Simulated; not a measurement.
**Structures of SiO$_{2}$: which is lowest?**

Plane-wave DFT with scalar-relativistic PAW potentials, cutoff 420 eV, Γ-centred meshes chosen by cell and gap, Gaussian smearing with energies taken to zero width. Every cell was relaxed (cell and atoms) in a run of its own, within the symmetry of its start. Functional: LDA.

Relaxed structures (starts from databases or built by putting these elements on another compound's sites):
A. P4_32_12, 12 atoms in the computed cell, a = 4.948 Å, c = 6.878 Å; sites (symmetry × multiplicity) Si ..2 × 4, O 1 × 8; start: database
B. P6_422, 9 atoms in the computed cell, a = 5.039 Å, c = 5.525 Å; sites (symmetry × multiplicity) Si 222 × 3, O ..2 × 6; start: database
C. I-42d, 6 atoms in the computed cell, a = 4.929 Å, c = 7.289 Å; sites (symmetry × multiplicity) Si -4.. × 4, O .2. × 8; start: database
D. Ama2, 12 atoms in the computed cell, a = 8.253 Å, b = 8.763 Å, c = 4.958 Å; sites (symmetry × multiplicity) Si 1 × 8, O ..2 × 4 + 1 × 8 + m.. × 4; start: database
E. P6_322, 12 atoms in the computed cell, a = 5.015 Å, c = 8.539 Å; sites (symmetry × multiplicity) Si 3.. × 4, O .2. × 6 + 3.2 × 2; start: database
F. P3_221, 9 atoms in the computed cell, a = 4.867 Å, c = 5.366 Å; sites (symmetry × multiplicity) Si .2. × 3, O 1 × 6; start: database
G. P4_2/mnm, 6 atoms in the computed cell, a = 4.155 Å, c = 2.662 Å; sites (symmetry × multiplicity) Si m.mm × 2, O m.2m × 4; start: database

Question: Rank them by energy. Could pressure change the order?

Answer:
```csv
structure,group,E − E(lowest) (meV/atom),V (Å³/atom),gap on mesh (eV)
F,P3_221,0.0,12.23,5.83
G,P4_2/mnm,2.7,7.66,5.81
C,I-42d,11.1,14.76,5.76
A,P4_32_12,11.5,14.04,5.55
D,Ama2,12.1,14.94,5.63
B,P6_422,13.2,13.50,5.50
E,P6_322,16.9,15.50,5.42
```

F is lowest, 3 meV/atom under G. G is denser by 4.57 Å³/atom, so pressure favours it: ΔE/ΔV, with ΔE in eV and 1 eV/Å³ = 160.2 GPa, gives about 0.1 GPa for equal enthalpy if both cells were rigid, a rough figure since the two compress differently. Other structures may lie lower than all of these, and vibrations aren't counted.

Run times: 7 timed runs behind this (LDA cell relaxation; inputs of 6 to 12 atoms) took 10 s to 3.8 min of wall time each (median 63 s), on 1 to 2 threads of various AMD EPYC, Arm Neoverse and Intel Xeon processors. Launch command of the longest: `dft run input.yaml --threads 2 --pin off --max-ram 5120MiB --backend cpu --events-out ev --progress --plain --runs-dir out`. The hosts were shared, and the program was a development build.
